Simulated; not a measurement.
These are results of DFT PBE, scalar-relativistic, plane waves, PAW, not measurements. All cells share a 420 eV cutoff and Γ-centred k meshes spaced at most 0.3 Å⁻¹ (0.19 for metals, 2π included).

Temperature and zero-point effects are left out. Larger cells and other orderings weren't all tried, so the list isn't exhaustive. For metals, differences of a few meV/atom aren't resolved. Weakly bound directions are ill-defined at this level, which has no dispersion term (RuN P6_3/mmc). No run is spin-polarised.

5 distinct structures were compared, and only named types are asked about.

Which is lower for RuN, the tungsten carbide or the hexagonal BN structure, and by how much?

The hexagonal BN structure, by 129 meV/atom. It takes 17.1 Å³/atom against 9.9.

Which is lower for RuN, the zinc blende or the tungsten carbide structure, and by how much?

The zinc blende structure, by 639 meV/atom. It takes 11.8 Å³/atom against 9.9.

Which is lower for RuN, the hexagonal BN or the zinc blende structure, and by how much?

The zinc blende structure, by 511 meV/atom. It takes 11.8 Å³/atom against 17.1.

Wall time of the runs, where recorded: PBE relaxation (2 atoms), 25 s on one thread; PBE cell relaxation (9 runs, 2 to 4 atoms), 4.7 s to 6.1 min each on 1 to 4 threads. They ran on various Arm Neoverse and Intel Xeon processors (where recorded). This isn't a like-for-like benchmark. Some hosts were shared with other jobs. The program was a development build.
